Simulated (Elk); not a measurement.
# Bi (P2/m) in Elk: reference runs

Reference runs on Bi: the cell as given and a disturbed copy.

Everything below comes from runs of Elk 11.2.3 (patched build). Logs are shortened: lines on timing, memory, paths and dates and some standing lists are left out, and cuts for length are marked.

## Step 1: Starting point

Symmetry: P2/m, No. 10, monoclinic system. Conventional cell: a = 3.238 Å, b = 3.222 Å, c = 6.444 Å, α = 90.00°, β = 90.72°, γ = 90.00°. Bi (site symmetry m) is surrounded by 6 Bi at 3.22 to 3.24 Å.

This isn't the form of Bi at room conditions, which is rhombohedral.

## Step 2: Single point, PBEsol

Contents of elk.in:

```
tasks
  0
  33
  43
  53

xctype
  22

rgkmax
  10.0

gmaxvr
  20.0

lmaxapw
  10

lmaxo
  10

nrmtscf
  1.5

nxlo
  2

lorbcnd
  .true.

nempty
  8

epspot
  1e-06

epsengy
  1e-05

maxscl
  120

stype
  3

swidth
  0.001837466

tforce
  .true.

plot3d
  0 0 0
  1 0 0
  0 1 0
  0 0 1
  17 17 33

tshift
  .false.

sppath
  './'

avec
  6.11964419343 0.00000000000 0.00000000000
  0.00000000000 6.08802354603 0.00000000000
  -0.15203768727 0.00000000000 12.17718498724

atoms
  1
  'Bi.in'
  2
  0.5442472500 0.0000000000 0.7495778900   0.000 0.000 0.000
  0.4557527500 0.0000000000 0.2504221100   0.000 0.000 0.000

ngridk
  8 8 4
```

Contents of Bi.in:

```
 'Bi'                                       : spsymb
 'bismuth'                                  : spname
  -83.0000                                  : spzn
   380947.9285                              : spmass
  0.219529E-06    2.8000    49.7254    700    : rminsp, rmt, rmaxsp, nrmt
  24                                        : nstsp
   1   0   1   2.00000  T                   : nsp, lsp, ksp, occsp, spcore
   2   0   1   2.00000  T
   2   1   1   2.00000  T
   2   1   2   4.00000  T
   3   0   1   2.00000  T
   3   1   1   2.00000  T
   3   1   2   4.00000  T
   3   2   2   4.00000  T
   3   2   3   6.00000  T
   4   0   1   2.00000  T
   4   1   1   2.00000  T
   4   1   2   4.00000  T
   4   2   2   4.00000  T
   4   2   3   6.00000  T
   4   3   3   6.00000  T
   4   3   4   8.00000  T
   5   0   1   2.00000  T
   5   1   1   2.00000  T
   5   1   2   4.00000  T
   5   2   2   4.00000  F
   5   2   3   6.00000  F
   6   0   1   2.00000  F
   6   1   1   1.00000  F
   6   1   2   2.00000  F
   1                                        : apword
    0.1500   0  F                           : apwe0, apwdm, apwve
   0                                        : nlx
   5                                        : nlorb
   0   2                                    : lorbl, lorbord
    0.1500   0  F                           : lorbe0, lorbdm, lorbve
    0.1500   1  F
   1   2                                    : lorbl, lorbord
    0.1500   0  F                           : lorbe0, lorbdm, lorbve
    0.1500   1  F
   2   2                                    : lorbl, lorbord
    0.1500   0  F                           : lorbe0, lorbdm, lorbve
    0.1500   1  F
   2   2                                    : lorbl, lorbord
    0.1500   0  F                           : lorbe0, lorbdm, lorbve
   -0.9498   0  T
   0   2                                    : lorbl, lorbord
    0.1500   0  F                           : lorbe0, lorbdm, lorbve
   -0.5393   0  T
```

Potentials or basis: APW+lo converged.

Run with:

```console
OMP_NUM_THREADS=2 elk
```

INFO.OUT:

```text
┌─────────────────────────┐
│ Elk code version 11.2.3 │
└─────────────────────────┘

All units are atomic (Hartree, Bohr, etc.)

┌─────────────────────────────────────────────────┐
│ Ground-state run starting from atomic densities │
└─────────────────────────────────────────────────┘

Lattice vectors :
   6.119644193       0.000000000       0.000000000
   0.000000000       6.088023546       0.000000000
 -0.1520376873       0.000000000       12.17718499

Reciprocal lattice vectors :
   1.026723958      -0.000000000      0.1281911511E-01
   0.000000000       1.032056670      -0.000000000
   0.000000000       0.000000000      0.5159801148

Unit cell volume      :    453.6797545
Brillouin zone volume :   0.5467517802

Muffin-tin inner radius fraction :   0.1000000000E-01

Nuclei treated as point charges

Species : 1 (Bi)
 parameters loaded from : Bi.in
 name : bismuth
 nuclear charge    :   -83.00000000
 electronic charge :    83.00000000
 atomic mass :    380947.9285
 muffin-tin radius :    2.800000000
 number of radial points in muffin-tin :   1049
 inner part over the whole radius :   0.9974849821E-02
 number on inner part of muffin-tin    :    761
 approximate nuclear radius :   0.1052171418E-03
 number of mesh points to nuclear radius :    412
 atomic positions (lattice), magnetic fields (Cartesian) :
  1 :  -0.45575275  0.00000000 -0.25042211    0.00000000  0.00000000  0.00000000
  2 :   0.45575275  0.00000000  0.25042211    0.00000000  0.00000000  0.00000000

Total number of atoms per unit cell :    2
Total muffin-tin volume :    183.9046452
 ratio of muffin-tin to unit cell volume :   0.4053622480

Spin treatment :
 spin-unpolarised

Number of Bravais lattice symmetries :    4
Number of crystal symmetries         :    4
Crystal has inversion symmetry
Real symmetric eigensolver will be used

k-point grid :      8     8     4
k-point offset :    0.000000000       0.000000000       0.000000000
k-point set is reduced with full crystal symmetry group
Total number of k-points :       90

Muffin-tin radius times maximum |G+k| :    10.00000000
 using average radius
Maximum |G+k| for APW functions       :    3.571428571
Maximum (1/2)|G+k|²                   :    6.377551020
Maximum |G| for potential and density :    20.00000000
Constant for pseudocharge density :   14
 order of it for each species :   21
 order of it for pair densities of each species (exact exchange by exxq0 0: 25) :   19
Radial integration step length :    1

G-vector grid sizes :     40    40    80
Number of G-vectors :    61375

Maximum angular momentum used for
 APW functions            :   10
 outer part of muffin-tin :   10
 inner part of muffin-tin :    2

Total nuclear charge    :   -166.0000000
Total core charge       :    136.0000000
Total valence charge    :    30.00000000
Total excess charge     :    0.000000000
Total electronic charge :    166.0000000

Effective Wigner radius, rₛ :   0.8673297315

Number of empty states         :     16
Total number of valence states :     32
Total number of core states    :    136

Conduction state local-orbitals added automatically
Third-order local-orbitals added for an l without core states : F
Total number of local-orbitals :    304

Exchange-correlation functional :     22     0     0
 PBEsol, Phys. Rev. Lett. 100, 136406 (2008)
 gradient requirement :    1
 generalised gradient approximation (GGA)

Smearing type :    3
[... 16 lines left out ...]

Energies :
 Fermi                       :     0.84512267325132E-01
 sum of occupied eigenvalues :     -26762.795915667
 electron kinetic            :      50471.222571871
 core electron kinetic       :      50176.378579726
 Coulomb                     :     -92837.754796225
 Coulomb potential           :     -76184.382343581
 nuclear-nuclear             :     -3206.3894840463
 electron-nuclear            :     -103126.90224549
 Madelung                    :     -54745.563624434
 xc potential                :     -1049.6361439564
 exchange                    :     -774.33085275256
 correlation                 :     -11.464286064562
 electron entropic           :    -0.52056265865521E-03
 total energy                :     -43152.327883734

Density of states at Fermi energy :    50.41553045
 (states/Hartree/unit cell)

Estimated indirect band gap :   0.1312823220E-03
 from k-point 43 to k-point 45
Estimated direct band gap   :   0.2559978037E-02
 at k-point 82

Charges :
 core                        :    136.0000000
 valence                     :    30.00000000
 interstitial                :    3.666720233
 muffin-tins (core leakage)
  species : 1 (Bi)
   atom 1                    :    81.16663988     (  0.7013774541E-03)
   atom 2                    :    81.16663988     (  0.7013774541E-03)
 total in muffin-tins        :    162.3332798
 total calculated charge     :    165.9985999
 total charge                :    166.0000000
 error                       :   0.1400115541E-02

┌─────────────────┐
│ Loop number : 2 │
└─────────────────┘

Energies :
 Fermi                       :     0.85702375703302E-01
 sum of occupied eigenvalues :     -26762.663476399
 electron kinetic            :      50469.922959105
 core electron kinetic       :      50175.276906258
 Coulomb                     :     -92837.808443046
 Coulomb potential           :     -76184.336506903
 nuclear-nuclear             :     -3206.3894840463
 electron-nuclear            :     -103127.04894696
 Madelung                    :     -54745.640189595
 xc potential                :     -1048.2499286008
 exchange                    :     -774.33314320256
 correlation                 :     -11.464312216235
 electron entropic           :    -0.52058130744859E-03
 total energy                :     -43153.683459941

Density of states at Fermi energy :    50.41499376
 (states/Hartree/unit cell)

Estimated indirect band gap :   0.1316188760E-03
 from k-point 43 to k-point 45
Estimated direct band gap   :   0.2558464507E-02
 at k-point 82

Charges :
 core                        :    136.0000000
 valence                     :    30.00000000
 interstitial                :    3.665944528
 muffin-tins (core leakage)
  species : 1 (Bi)
   atom 1                    :    81.16702774     (  0.7010014489E-03)
   atom 2                    :    81.16702774     (  0.7010014489E-03)
 total in muffin-tins        :    162.3340555
 total calculated charge     :    165.9986006
 total charge                :    166.0000000
 error                       :   0.1399368853E-02

RMS change in Kohn-Sham potential (target) :   0.9998930419E-01 (  0.1000000000E-05)
Absolute change in total energy (target)   :    1.355576207     (  0.1000000000E-04)

[... 13 loops left out; their totals and residuals stand in TOTENERGY.OUT and RMSDVS.OUT ...]

┌──────────────────┐
│ Loop number : 16 │
└──────────────────┘

Energies :
 Fermi                       :     0.22627375965779
 sum of occupied eigenvalues :     -26742.463580087
 electron kinetic            :      50473.991775037
 core electron kinetic       :      50176.990305283
 Coulomb                     :     -92839.761272969
 Coulomb potential           :     -76181.066195535
 nuclear-nuclear             :     -3206.3894840463
 electron-nuclear            :     -103133.51944161
 Madelung                    :     -54749.228175201
 xc potential                :     -1035.3891595887
 exchange                    :     -774.43913517733
 correlation                 :     -11.465627059588
 electron entropic           :    -0.52050606741625E-03
 total energy                :     -43151.674780675

Density of states at Fermi energy :    50.18117776
 (states/Hartree/unit cell)

Estimated indirect band gap :   0.4378553582E-03
 from k-point 47 to k-point 43
Estimated direct band gap   :   0.2468276762E-02
 at k-point 82

Charges :
 core                        :    136.0000000
 valence                     :    30.00000000
 interstitial                :    3.612138948
 muffin-tins (core leakage)
  species : 1 (Bi)
   atom 1                    :    81.19393053     (  0.6765019775E-03)
   atom 2                    :    81.19393053     (  0.6765019775E-03)
 total in muffin-tins        :    162.3878611
 total calculated charge     :    165.9986490
 total charge                :    166.0000000
 error                       :   0.1350972922E-02

RMS change in Kohn-Sham potential (target) :   0.8023877117E-08 (  0.1000000000E-05)
Absolute change in total energy (target)   :   0.5690621038E-05 (  0.1000000000E-04)

Convergence targets achieved

┌──────────────────┐
│ Loop number : 17 │
└──────────────────┘

Energies :
 Fermi                       :     0.22627375557980
 sum of occupied eigenvalues :     -26742.463580818
 electron kinetic            :      50473.991774513
 core electron kinetic       :      50176.990304667
 Coulomb                     :     -92839.761272727
 Coulomb potential           :     -76181.066195285
 nuclear-nuclear             :     -3206.3894840463
 electron-nuclear            :     -103133.51944138
 Madelung                    :     -54749.228175084
 xc potential                :     -1035.3891600466
 exchange                    :     -774.43913517451
 correlation                 :     -11.465627059607
 electron entropic           :    -0.52050606789065E-03
 total energy                :     -43151.674780953

Density of states at Fermi energy :    50.18117773
 (states/Hartree/unit cell)

Estimated indirect band gap :   0.4378553554E-03
 from k-point 47 to k-point 43
Estimated direct band gap   :   0.2468276768E-02
 at k-point 82

Charges :
 core                        :    136.0000000
 valence                     :    30.00000000
 interstitial                :    3.612138937
 muffin-tins (core leakage)
  species : 1 (Bi)
   atom 1                    :    81.19393053     (  0.6765019767E-03)
   atom 2                    :    81.19393053     (  0.6765019767E-03)
 total in muffin-tins        :    162.3878611
 total calculated charge     :    165.9986490
 total charge                :    166.0000000
 error                       :   0.1350972920E-02

┌──────────────────────────────┐
│ Self-consistent loop stopped │
└──────────────────────────────┘

Warning : core states of species 1 leak from the muffin-tin :   0.6765019767E-03

Wrote STATE.OUT

Warning : forces can be off the total's slope at a low rgkmax or by a GGA

Forces :
 species :    1 (Bi)
  atom :    1
   Hellmann-Feynman          :    -0.04175667    0.00000000   -0.01879695
   IBS                       :     0.04186331   -0.00000000    0.01857462
   total force               :     0.00010664   -0.00000000   -0.00022232
   total magnitude           :     0.00024658
  atom :    2
   Hellmann-Feynman          :     0.04175667   -0.00000000    0.01879695
   IBS                       :    -0.04186331    0.00000000   -0.01857462
   total force               :    -0.00010664    0.00000000    0.00022232
   total magnitude           :     0.00024658
```

It took 3.6 min on 2 threads of Arm Neoverse V1, shared host; peak memory 0.31 GiB.

Results:

| Quantity | Value |
| --- | --- |
| Free energy | -1174216.8896 eV |
| Largest force | 0.013 eV/Å |
| Band gap on the k mesh | none (metal or under the smearing width) |
| Density of states at the Fermi level | 1.84 states/eV per cell |

Forces in eV/Å, atoms in the order of the input:
```
Bi   0.005  0.000 -0.011
Bi  -0.005  0.000  0.011
```

Caveat: spin-orbit coupling is left out, which moves the levels of the heavy elements; forces at this basis size can be off by some per cent; some core charge leaks from the spheres.

## Step 3: Single point, PBEsol (atoms moved at random, drawn with an rms of 0.05 Å)

Changes to elk.in since step 2:

```diff
@@ -2,5 +2,2 @@
   0
-  33
-  43
-  53
 
@@ -51,12 +48,2 @@
 
-plot3d
-  0 0 0
-  1 0 0
-  0 1 0
-  0 0 1
-  17 17 33
-
-tshift
-  .false.
-
 sppath
@@ -73,4 +60,4 @@
   2
-  0.5442472500 0.0000000000 0.7495778900   0.000 0.000 0.000
-  0.4557527500 0.0000000000 0.2504221100   0.000 0.000 0.000
+  0.5553360000 0.0007030000 0.7502840000   0.000 0.000 0.000
+  0.4583770000 0.0127120000 0.2414060000   0.000 0.000 0.000
```

Bi.in is that of step 2.

Potentials or basis: APW+lo converged.

Run with:

```console
OMP_NUM_THREADS=2 elk
```

It took 3.9 min on 2 threads of Arm Neoverse V1, shared host; peak memory 0.32 GiB.

Results (log left out):

```
Free energy                          : -1174216.8885 eV
Largest force                        : 0.051 eV/Å
Band gap on the k mesh               : none (metal or under the smearing width)
Density of states at the Fermi level : 1.58 states/eV per cell
```

Forces in eV/Å, atoms in the order of the input:
```
Bi  -0.003  0.001 -0.051
Bi   0.003 -0.001  0.051
```

Levels at points of the mesh, in eV from the Fermi level:
| k point | band 12 | band 13 | band 14 | band 15 | band 16 | band 17 | band 18 | band 19 |
| --- | --- | --- | --- | --- | --- | --- | --- | --- |
| (0.00, 0.00, 0.00) | -11.26 | -5.06 | 3.22 | 3.29 | 3.30 | 4.80 | 5.25 | 6.49 |
| (0.50, 0.00, 0.00) | -9.41 | -5.02 | -3.24 | -3.04 | 2.31 | 5.25 | 5.56 | 7.21 |
| (0.00, 0.50, 0.00) | -9.30 | -5.08 | -3.15 | -3.12 | 2.68 | 5.19 | 5.28 | 6.87 |
| (0.50, 0.50, 0.00) | -7.40 | -3.16 | -3.08 | -1.43 | -1.40 | -1.21 | 2.73 | 4.88 |
| (0.00, 0.00, 0.50) | -12.37 | -1.93 | -1.69 | 3.93 | 3.99 | 4.04 | 4.21 | 7.60 |
| (0.50, 0.00, 0.50) | -10.45 | -4.39 | -4.26 | 0.13 | 0.36 | 5.33 | 5.41 | 6.01 |
| (0.00, 0.50, 0.50) | -10.40 | -4.36 | -4.21 | 0.08 | 0.38 | 5.39 | 5.42 | 5.94 |
| (0.50, 0.50, 0.50) | -8.48 | -2.48 | -2.48 | -2.36 | -2.34 | 2.09 | 2.37 | 3.37 |

Caveat: spin-orbit coupling is left out, which moves the levels of the heavy elements; forces at this basis size can be off by some per cent; some core charge leaks from the spheres.
